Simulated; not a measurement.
## BaFeO3: what changed settings do

The reference input for the program (plane-wave DFT with PAW):

```yaml
crystal:
  lattice:
    - [4.02, 0.0, 0.0]
    - [0.0, 4.02, 0.0]
    - [0.0, 0.0, 4.02]
  atoms:
    - { symbol: Ba, position: [0.0, 0.0, 0.0] }
    - { symbol: Fe, position: [0.5, 0.5, 0.5], spin: 4.0 }
    - { symbol: O, position: [0.5, 0.5, 0.0] }
    - { symbol: O, position: [0.0, 0.5, 0.5] }
    - { symbol: O, position: [0.5, 0.0, 0.5] }
basis:
  ecutwfc: 420
kpoints:
  mp_grid: { grid: [4, 4, 4] }
hamiltonian:
  xc: pbe
scf:
  occupations: { method: gaussian, width: 0.1 }
  lower_state_search: "off"
output:
  forces: true
  stress: true
  eigenvalues: true
  populations: true
magnetization:
  spin_polarized: true
```

Command:

```bash
dft run input.yaml --threads 1 --pin off --max-ram 1331MiB --backend cpu --events-out ev --progress --plain --runs-dir out
```

The run converges in 13 SCF iterations on 10 irreducible k-points: pressure -6.84 GPa, no gap, cell moment 3.59 μB.

Settings here are deliberately varied, not converged. Each trial's input is given as a difference from the reference's; energies are extrapolated to zero smearing where there is one, and pressure is positive in compression.

Trial 1:

```diff
 crystal:
   atoms:
-    - { symbol: Fe, position: [0.5, 0.5, 0.5], spin: 4.0 }
-    - { symbol: O, position: [0.5, 0.5, 0.0] }
-    - { symbol: O, position: [0.0, 0.5, 0.5] }
-    - { symbol: O, position: [0.5, 0.0, 0.5] }
+    - { symbol: Fe, position: [0.5, 0.5, 0.5], spin: 3.16 }
+    - { symbol: O, position: [0.5, 0.5, 0.0], spin: 0.15 }
+    - { symbol: O, position: [0.0, 0.5, 0.5], spin: 0.15 }
+    - { symbol: O, position: [0.5, 0.0, 0.5], spin: 0.15 }
 basis:
+  ecutrho_ratio: 3
 kpoints:
-  mp_grid: { grid: [4, 4, 4] }
+  mp_grid: { grid: [2, 2, 2], shift: [0, 0, 0.5] }
 hamiltonian:
+  dispersion: d4
```

The run converges in 26 SCF iterations on 3 irreducible k-points: pressure -8.10 GPa, no gap, cell moment 4.00 μB. It warns that the density cutoff lies under the recommended one; that the mesh lowers the symmetry.

Trial 2:

```diff
 crystal:
   atoms:
-    - { symbol: Fe, position: [0.5, 0.5, 0.5], spin: 4.0 }
-    - { symbol: O, position: [0.5, 0.5, 0.0] }
-    - { symbol: O, position: [0.0, 0.5, 0.5] }
-    - { symbol: O, position: [0.5, 0.0, 0.5] }
+    - { symbol: Fe, position: [0.5, 0.5, 0.5], spin: 3.16 }
+    - { symbol: O, position: [0.5, 0.5, 0.0], spin: 0.15 }
+    - { symbol: O, position: [0.0, 0.5, 0.5], spin: 0.15 }
+    - { symbol: O, position: [0.5, 0.0, 0.5], spin: 0.15 }
 kpoints:
-  mp_grid: { grid: [4, 4, 4] }
+  mp_grid: { grid: [1, 1, 1] }
 scf:
+  max_iter: 72
```

The run converges in 37 SCF iterations on 1 irreducible k-point: energy 2.10 eV per atom above the reference, pressure 29.21 GPa, no gap, cell moment 6.00 μB.

Trial 3:

```diff
 crystal:
   atoms:
-    - { symbol: Fe, position: [0.5, 0.5, 0.5], spin: 4.0 }
-    - { symbol: O, position: [0.5, 0.5, 0.0] }
-    - { symbol: O, position: [0.0, 0.5, 0.5] }
-    - { symbol: O, position: [0.5, 0.0, 0.5] }
+    - { symbol: Fe, position: [0.5, 0.5, 0.5], spin: 3.16 }
+    - { symbol: O, position: [0.5, 0.5, 0.0], spin: 0.15 }
+    - { symbol: O, position: [0.0, 0.5, 0.5], spin: 0.15 }
+    - { symbol: O, position: [0.5, 0.0, 0.5], spin: 0.15 }
 kpoints:
-  mp_grid: { grid: [4, 4, 4] }
+  mp_grid: { grid: [2, 2, 2] }
 hamiltonian:
-  xc: pbe
+  xc: lda
 scf:
-  occupations: { method: gaussian, width: 0.1 }
+  occupations: { method: fermi_dirac, width: 0.0016 }
```

The run converges in 22 SCF iterations on 4 irreducible k-points: pressure -15.77 GPa, no gap, cell moment 4.00 μB.

Trial 4:

```diff
 crystal:
   atoms:
-    - { symbol: Fe, position: [0.5, 0.5, 0.5], spin: 4.0 }
+    - { symbol: Fe, position: [0.5, 0.5, 0.5] }
 scf:
-  lower_state_search: "off"
 output:
-  populations: true
-magnetization:
-  spin_polarized: true
```

The run converges in 7 SCF iterations on 10 irreducible k-points: energy 242 meV per atom above the reference, pressure -12.01 GPa, no gap.

Trial 5:

```diff
 crystal:
   atoms:
-    - { symbol: Fe, position: [0.5, 0.5, 0.5], spin: 4.0 }
-    - { symbol: O, position: [0.5, 0.5, 0.0] }
-    - { symbol: O, position: [0.0, 0.5, 0.5] }
-    - { symbol: O, position: [0.5, 0.0, 0.5] }
+    - { symbol: Fe, position: [0.5, 0.5, 0.5], spin: 3.16 }
+    - { symbol: O, position: [0.5, 0.5, 0.0], spin: 0.15 }
+    - { symbol: O, position: [0.0, 0.5, 0.5], spin: 0.15 }
+    - { symbol: O, position: [0.5, 0.0, 0.5], spin: 0.15 }
 kpoints:
-  mp_grid: { grid: [4, 4, 4] }
+  mp_grid: { grid: [1, 1, 1] }
 scf:
-  occupations: { method: gaussian, width: 0.1 }
+  occupations: { method: methfessel_paxton, width: 0.054 }
```

The run converges in 64 SCF iterations on 1 irreducible k-point: energy 2.11 eV per atom above the reference, pressure 29.21 GPa, no gap, cell moment 6.00 μB. It warns that the state wasn't tested for a lower one.

Trial 6:

```diff
 crystal:
   atoms:
-    - { symbol: Fe, position: [0.5, 0.5, 0.5], spin: 4.0 }
-    - { symbol: O, position: [0.5, 0.5, 0.0] }
-    - { symbol: O, position: [0.0, 0.5, 0.5] }
-    - { symbol: O, position: [0.5, 0.0, 0.5] }
+    - { symbol: Fe, position: [0.5, 0.5, 0.5], spin: 3.16 }
+    - { symbol: O, position: [0.5, 0.5, 0.0], spin: 0.15 }
+    - { symbol: O, position: [0.0, 0.5, 0.5], spin: 0.15 }
+    - { symbol: O, position: [0.5, 0.0, 0.5], spin: 0.15 }
 kpoints:
-  mp_grid: { grid: [4, 4, 4] }
+  mp_grid: { grid: [2, 2, 2], shift: [0.5, 0.5, 0.5] }
 scf:
+  algorithm: density_mixing
+  max_iter: 83
```

The run converges in 15 SCF iterations on 1 irreducible k-point: energy 93.6 meV per atom above the reference, pressure -3.34 GPa, no gap, cell moment 4.00 μB.

Wall times with 5 atoms in the input: PBE single point (5 runs), 6.5 to 17 s each; LDA single point, 11 s; PBE+D4 single point, 16 s. They ran on one thread (processor not recorded). The times give a sense of scale, and aren't a controlled comparison. The program was a development build.
